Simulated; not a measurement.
Runs of the program on TiSeS. It takes space group P3m1 (No. 156, trigonal). Conventional cell: a = 3.488 Å, b = 3.488 Å, c = 6.182 Å, α = 90.00°, β = 90.00°, γ = 120.00°. Se (site symmetry 3m) is surrounded by 3 Ti at 2.57 Å. Ti (site symmetry 3m) has 3 S at 2.41 Å and 3 Se at 2.57 Å as nearest neighbours. S (site symmetry 3m) is surrounded by 3 Ti at 2.41 Å. The cell comes from a database or a generator and needn't be the stable form of this composition.

```csv
task,level,U,cell,k mesh,cutoff (eV),hubbard projectors,double counting,gap on the mesh (eV),pressure (GPa),relaxed volume (Å³/atom)
density of states,PBEsol,-,as given,8 × 8 × 4,420,-,-,none,(b),-
relaxation of cell and atoms,r2SCAN,-,relaxed,9 × 9 × 5,500,-,-,none,0.0,21.68
relaxation of cell and atoms,PBEsol+D3(BJ),-,relaxed,9 × 9 × 5,420,-,-,none,0.0,(a)
relaxation of cell and atoms,PBEsol+U,Ti d U = 1 eV,relaxed,9 × 9 × 5,420,ortho-atomic (the default),fll (the default),none,0.0,20.04
relaxation of cell and atoms,PBEsol+U,Ti d U = 4 eV,relaxed,9 × 9 × 5,420,ortho-atomic (the default),fll (the default),0.33,0.0,21.32
```

Alike in all rows: potentials or basis built-in PAW; no spin polarisation; smearing fermi-dirac 0.05 eV.

Q: Estimate the missing entries.

A: (a) 17.97; (b) -2.8.

Caveats: the PAW data sets come from PBE, with cores solved anew for the run's functional, which leaves a small shift of forces and pressure; the plane-wave basis is chosen anew once the cell has moved, so the energies of steps on either side of that aren't comparable (some runs); this functional lacks dispersion, which binds the layers, so the pressure and a relaxed spacing across them are unreliable (some runs); the volume moved by over 15 % (some runs); U without spin polarisation on a metal has little footing (some runs); odd divisions of the mesh miss points on the zone boundary, where band edges often lie, so the gap on the mesh can be too wide (some runs).

A k mesh can miss the band edges, and the runs leave out spin-orbit coupling on Se.

A gap of «none» marks a metal or a gap under the smearing width.

Not every run made on this cell is shown here.

Run times: 5 timed runs behind this (inputs of 3 atoms) needed 6.2 to 69 s of wall time each (median 35 s), on 2 threads of Arm Neoverse V2 or Intel Xeon at 2.5 GHz (Skylake/Cascade Lake). For example: PBEsol+U cell relaxation (2 runs), 30 to 35 s each; r2SCAN cell relaxation, 63 s; PBEsol+D3(BJ) cell relaxation, 69 s. Launch command: `dft run input.yaml --threads 2 --pin off --max-ram 5632MiB --backend cpu --events-out ev --progress --plain --runs-dir out`. This isn't a like-for-like benchmark. The hosts were shared with other jobs. The program was a development build.
